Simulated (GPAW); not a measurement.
Crystal: SnSe2.

```
Sn Se
1.0
     3.81100    0.00000    0.00000
    -1.90550    3.30042    0.00000
     0.00000    0.00000    6.13600
Sn Se
1 2
Direct
  0.00000 0.00000 0.00000
  0.66667 0.33333 0.75100
  0.33333 0.66667 0.24900
```

| Quantity | Value |
| --- | --- |
| Program | GPAW 26.7.0 |
| Task | relaxation of cell and atoms |
| Functional | r2SCAN |
| Dispersion | D4 |
| Potentials or basis | GPAW PAW data sets (gpaw-data 1.2.1) |
| Cutoff | 600 eV |
| Basis | pw |
| k mesh | 6 × 6 × 3 |
| Occupations | fermi-dirac, width 0.05 eV |
| Spin | no spin polarisation |

At the start: pressure 2.7 GPa; volume 25.73 Å³/atom.

**Question.** Where does the relaxation end?

**Answer.** Over 10 steps the energy falls by 10.1 meV/atom and the volume is 26.69 Å³/atom (+3.7 %); space group P-3m1 (No. 164, to 0.05 Å).

Step by step:
```csv
step,energy change (eV),largest force (eV/Å),pressure (GPa),volume (Å³)
1,0.0000,0.4888,2.71,77.18
2,-0.0134,0.3413,1.94,77.66
3,-0.0280,0.0125,0.14,78.89
4,-0.0280,0.0257,0.07,78.96
5,-0.0282,0.0438,-0.03,79.09
6,-0.0287,0.0629,-0.14,79.32
7,-0.0293,0.0714,-0.22,79.69
8,-0.0300,0.0517,-0.16,80.02
9,-0.0302,0.0201,-0.03,80.10
10,-0.0302,0.0064,0.03,80.06
```

Final structure:
```yaml
crystal:
  lattice:
    - [3.82636, 0.00000, 0.00000]
    - [-1.91318, 3.31373, 0.00000]
    - [0.00000, 0.00000, 6.31442]
  atoms:
    - { symbol: Sn, position: [0.00000, 0.00000, 0.00000] }
    - { symbol: Se, position: [0.66667, 0.33333, 0.75093] }
    - { symbol: Se, position: [0.33333, 0.66667, 0.24907] }
```

Caveat: the real-space grid changes only in steps as the cell moves; the PAW data sets were made with another functional, which shifts forces and pressure a little.

Timing: the r2SCAN+D4 cell relaxation behind this (3 atoms in its input) took 13 min of wall time on one thread of Intel Xeon Platinum 8375C (Ice Lake). The host was shared with other jobs.
